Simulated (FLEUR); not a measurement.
Here is a FLEUR MaX-R8.1 (later development tree) calculation.

inp.xml

```xml
<?xml version="1.0" encoding="UTF-8" standalone="no"?>
<fleurInput fleurInputVersion="0.39">
   <comment>
      IrPt                                                                                                
   </comment>
   <calculationSetup>
      <cutoffs Kmax="4.52" Gmax="14.0" GmaxXC="14.0" numbands="0"/>
      <scfLoop itmax="60" minDistance="0.00001" maxIterBroyd="15" imix="Anderson" alpha="0.05" precondParam="0.0" spinf="2.0" sdNocoIR="T"/>
      <coreElectrons ctail="T" frcor="F" kcrel="0" coretail_lmax="0"/>
      <xcFunctional name="PBEs" relativisticCorrections="F"/>
      <magnetism jspins="1"/>
      <soc l_soc="F" theta="0.0" phi="0.0" spav="F"/>
      <expertModes spex="0" secvar="F"/>
      <geometryOptimization l_f="F" forcealpha="1.0" forcemix="BFGS" epsdisp="0.00001" epsforce="0.00001"/>
      <ldaU l_linMix="F" mixParam="0.05" spinf="1.0"/>
   </calculationSetup>
   <cell>
      <bzIntegration valenceElectrons="49.0" mode="hist" fermiSmearingEnergy="0.00183747">
         <kPointListSelection listName="default-1"/>
         <!-- k-points included here -->
         <xi:include xmlns:xi="http://www.w3.org/2001/XInclude" href="kpts.xml"> </xi:include>
      </bzIntegration>
      <!-- symmetry operations included here -->
      <xi:include xmlns:xi="http://www.w3.org/2001/XInclude" href="sym.xml"> </xi:include>
      <bulkLattice scale="1.0">
         <bravaisMatrix>
            <row-1>    2.4925485353597172     1.4390735677942965     8.0548063747272547</row-1>
            <row-2>   -2.4925485353597172     1.4390735677942965     8.0548063747272547</row-2>
            <row-3>    0.0000000000000000    -2.8781471359665383     8.0548063747272547</row-3>
         </bravaisMatrix>
      </bulkLattice>
   </cell>
   <atomSpecies>
      <species name="Platinum (Pt)" element="Pt" atomicNumber="78">
         <mtSphere radius="2.28" gridPoints="777" logIncrement="0.017"/>
         <atomicCutoffs lmax="9" lnonsphr="9"/>
         <electronConfig flipSpins="F">
            <coreConfig>(1s1/2) (2s1/2) (2p1/2) (2p3/2) (3s1/2) (3p1/2) (3p3/2) (4s1/2) (3d3/2) (3d5/2) (4p1/2) (4p3/2) (4d3/2) (4d5/2) (4f5/2) (4f7/2)</coreConfig>
            <valenceConfig>(5s1/2) (5p1/2) (5p3/2) (6s1/2) (5d3/2) (5d5/2)</valenceConfig>
            <stateOccupation state="(6s1/2)" spinUp="0.500000" spinDown="0.500000"/>
            <stateOccupation state="(5d3/2)" spinUp="1.800000" spinDown="1.800000"/>
            <stateOccupation state="(5d5/2)" spinUp="2.700000" spinDown="2.700000"/>
         </electronConfig>
         <energyParameters s="6" p="6" d="5" f="5"/>
         <lo type="SCLO" l="0" n="5" eDeriv="0"/>
         <lo type="SCLO" l="1" n="5" eDeriv="0"/>
         <lo type="SCLO" l="1" n="5" eDeriv="1"/>
         <lo type="SCLO" l="2" n="5" eDeriv="2"/>
         <lo type="SCLO" l="3" n="5" eDeriv="2"/>
      </species>
      <species name="Iridium (Ir)" element="Ir" atomicNumber="77">
         <mtSphere radius="2.17" gridPoints="741" logIncrement="0.018"/>
         <atomicCutoffs lmax="9" lnonsphr="9"/>
         <electronConfig flipSpins="F">
            <coreConfig>(1s1/2) (2s1/2) (2p1/2) (2p3/2) (3s1/2) (3p1/2) (3p3/2) (4s1/2) (3d3/2) (3d5/2) (4p1/2) (4p3/2) (4d3/2) (4d5/2)</coreConfig>
            <valenceConfig>(4f5/2) (4f7/2) (5s1/2) (5p1/2) (5p3/2) (6s1/2) (5d3/2) (5d5/2)</valenceConfig>
            <stateOccupation state="(5d3/2)" spinUp="1.400000" spinDown="1.400000"/>
            <stateOccupation state="(5d5/2)" spinUp="2.100000" spinDown="2.100000"/>
         </electronConfig>
         <energyParameters s="6" p="6" d="5" f="5"/>
         <lo type="SCLO" l="0" n="5" eDeriv="0"/>
         <lo type="SCLO" l="0" n="5" eDeriv="1"/>
         <lo type="SCLO" l="1" n="5" eDeriv="0"/>
         <lo type="SCLO" l="1" n="5" eDeriv="1"/>
         <lo type="SCLO" l="3" n="4" eDeriv="0"/>
         <lo type="SCLO" l="3" n="4" eDeriv="1"/>
         <lo type="SCLO" l="2" n="5" eDeriv="2"/>
      </species>
   </atomSpecies>
   <atomGroups>
      <atomGroup species="Platinum (Pt)">
         <relPos label="                   1">1.000/2.000 1.000/2.000 1.000/2.000</relPos>
         <force calculate="T" relaxXYZ="TTT"/>
      </atomGroup>
      <atomGroup species="Iridium (Ir)">
         <relPos label="                   2">.0000000000 .0000000000 .0000000000</relPos>
         <force calculate="T" relaxXYZ="TTT"/>
      </atomGroup>
   </atomGroups>
   <output dos="F" band="F" slice="F">
      <checks vchk="F" cdinf="F"/>
      <bandDOS minEnergy="-.5*Htr" maxEnergy="0.5*Htr" sigma="0.015" storeEVData="T"/>
      <vacuumDOS vacdos="F" integ="F" star="F" nstars="0" locx1="0.0" locy1="0.0" locx2="0.0" locy2="0.0" nstm="0" tworkf="0.0"/>
      <unfoldingBand unfoldBand="F" supercellX="1" supercellY="1" supercellZ="1"/>
      <plotting iplot="0" polar="F">
         <plot TwoD="T" vec1="  1.0  0.0  0.0" vec2="  0.0  1.0  0.0" vec3="  0.0  0.0  1.0" zero="  0.0  0.0  0.0" file="plot"/>
      </plotting>
      <chargeDensitySlicing numkpt="0" minEigenval="0.0" maxEigenval="0.0" nnne="0" pallst="F"/>
      <specialOutput eonly="F"/>
      <moessbauerParams electricFieldGradient="T" isomerShift="T" coreHyperfine="T" valenceHyperfine="T"/>
      <magneticCircularDichroism mcd="F" energyLo="-10.0" energyUp="0.0"/>
   </output>
  <!-- We include the file relax.xml here to enable relaxations (see documentation) -->
  <xi:include xmlns:xi="http://www.w3.org/2001/XInclude" href="relax.xml"> <xi:fallback/> </xi:include>
</fleurInput>
```

The input crystal.txt:

```
IrPt
&input cartesian=F /
1.3189998820  0.7615249369  4.2624199718
-1.3189998820  0.7615249369  4.2624199718
0.0000000000  -1.5230498740  4.2624199718
1.8897261246
1.0 1.0 1.0

2
78 0.5000000000  0.5000000000  0.5000000000
77 0.0000000000  0.0000000000  0.0000000000

&kpt div1=11 div2=11 div3=11 gamma=T /
```

Potentials or basis: all-electron, FLAPW.

Launch:

```bash
$ inpgen -f crystal.txt -profile fastHighL
$ # inp.xml edited to the form shown
$ fleur_MPI
```

Task: What does it give for the band gap on the k mesh?

Result: None (metal or under the smearing width).

Core levels (eV from the Fermi level):
| atom | levels |
| --- | --- |
| 1 Pt | 1s1/2 -78285.5, 2s1/2 -13740.7, 2p1/2 -13169.0, 2p3/2 -11440.7, 3s1/2 -3225.6, 3p1/2 -2969.2, 3p3/2 -2589.3, 4s1/2 -691.2, 3d3/2 -2162.8, 3d5/2 -2080.9, 4p1/2 -582.6, 4p3/2 -492.0, 4d3/2 -314.1, 4d5/2 -297.3, 4f5/2 -69.9, 4f7/2 -66.5 |
| 2 Ir | 1s1/2 -75990.1, 2s1/2 -13279.8, 2p1/2 -12720.6, 2p3/2 -11093.6, 3s1/2 -3102.1, 3p1/2 -2851.7, 3p3/2 -2495.5, 4s1/2 -657.7, 3d3/2 -2077.7, 3d5/2 -2000.7, 4p1/2 -552.1, 4p3/2 -467.7, 4d3/2 -294.8, 4d5/2 -279.1 |

The run has no spin-orbit coupling, so splittings on Ir, Pt are missing.

The PBEsol single point behind this (2 atoms in its input) took 99 s of wall time on one thread of AMD EPYC 9R45 (Zen 5). Command: `inpgen -f crystal.txt -profile fastHighL; fleur_MPI`. The host was shared with other jobs.
